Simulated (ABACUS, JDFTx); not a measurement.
This is a calculation of HgF2 for ABACUS 3.10.1. Atoms were shifted at random by some hundredths of an Å from the given cell, which wasn't relaxed again for these runs. 

Contents of INPUT:

```
INPUT_PARAMETERS
suffix              HgF2
calculation         scf
basis_type          pw
pseudo_dir          ./
symmetry            1
dft_functional      pbesol
ecutwfc             84
pseudo_rcut         7
nspin               1
nbands              21
ks_solver           dav
smearing_method     fd
smearing_sigma      0.00367493
scf_thr             1e-08
scf_nmax            100
mixing_type         broyden
mixing_beta         0.7
cal_force           1
cal_stress          1
out_chg             1
out_pot             2
out_elf             1
```

Contents of STRU:

```
ATOMIC_SPECIES
Hg 200.5920 Hg.upf
F 18.9984 F.upf

LATTICE_CONSTANT
1.8897261246

LATTICE_VECTORS
0.0000000000 2.7700000000 2.7700000000
2.7700000000 0.0000000000 2.7700000000
2.7700000000 2.7700000000 0.0000000000

ATOMIC_POSITIONS
Direct

Hg
0.0
1
-0.0184160000 0.0013520000 0.0009940000 1 1 1

F
0.0
2
0.7554130000 0.7484910000 0.7472800000 1 1 1
0.2559780000 0.2575960000 0.2433040000 1 1 1
```

File KPT:

```
K_POINTS
0
Gamma
8 8 8 0 0 0
```

Potentials or basis: PseudoDojo NC SR 0.4.1 PBEsol standard, plane waves.

Run with:

```console
$ OMP_NUM_THREADS=1 mpirun -np 4 abacus > log
```

Task: What does the same run look like in JDFTx 1.7.0 (patched build)? Potentials or basis there: PseudoDojo-SR-PBEsol-0.4.1-standard with smoothed tails, cutoff 1143 eV.

Result: As run (cutoffs and basis follow the program's own potentials, and thresholds, step limits or extra output files can differ):

The input HgF2.in:

```
lattice \
    0.0000000000     5.2345413652     5.2345413652 \
    5.2345413652     0.0000000000     5.2345413652 \
    5.2345413652     5.2345413652     0.0000000000
coords-type Lattice
ion Hg    -0.0184160000     0.0013520000     0.0009940000 1
ion F      0.7554130000     0.7484910000     0.7472800000 1
ion F      0.2559780000     0.2575960000     0.2433040000 1

ion-species pseudo/Hg.upf
ion-species pseudo/F.upf
elec-cutoff 42 336
elec-ex-corr gga-PBEsol
kpoint-folding 8 8 8
elec-smearing Fermi 0.0018374661
elec-n-bands 24
electronic-SCF nIterations 100 energyDiffThreshold 1e-09
electronic-minimize nIterations 30 energyDiffThreshold 1e-7
converge-empty-states yes
forces-output-coords Cartesian

dump-name run.$VAR
dump End Ecomponents EigStats BandEigs Kpoints Forces Stress
```

Potentials or basis: PseudoDojo-SR-PBEsol-0.4.1-standard with smoothed tails.

Run with:

```bash
$ jdftx -c 1 -i HgF2.in -o HgF2.out
```

Both were run:

|  | ABACUS | JDFTx |
| --- | --- | --- |
| Pressure | 0.0 GPa | 0.0 GPa |
| Largest force | 0.354 eV/Å | 0.355 eV/Å |
| Energy over the undisturbed cell | 5.5 meV/atom | 5.5 meV/atom |

Pressure is positive in compression.

Wall-clock times with 3 atoms in the input: PBEsol single point in ABACUS, 71 s on 4 MPI ranks. They ran on Intel Xeon 6975P-C (Granite Rapids). The times give a sense of scale. The hosts were shared with other jobs, which can slow a run.
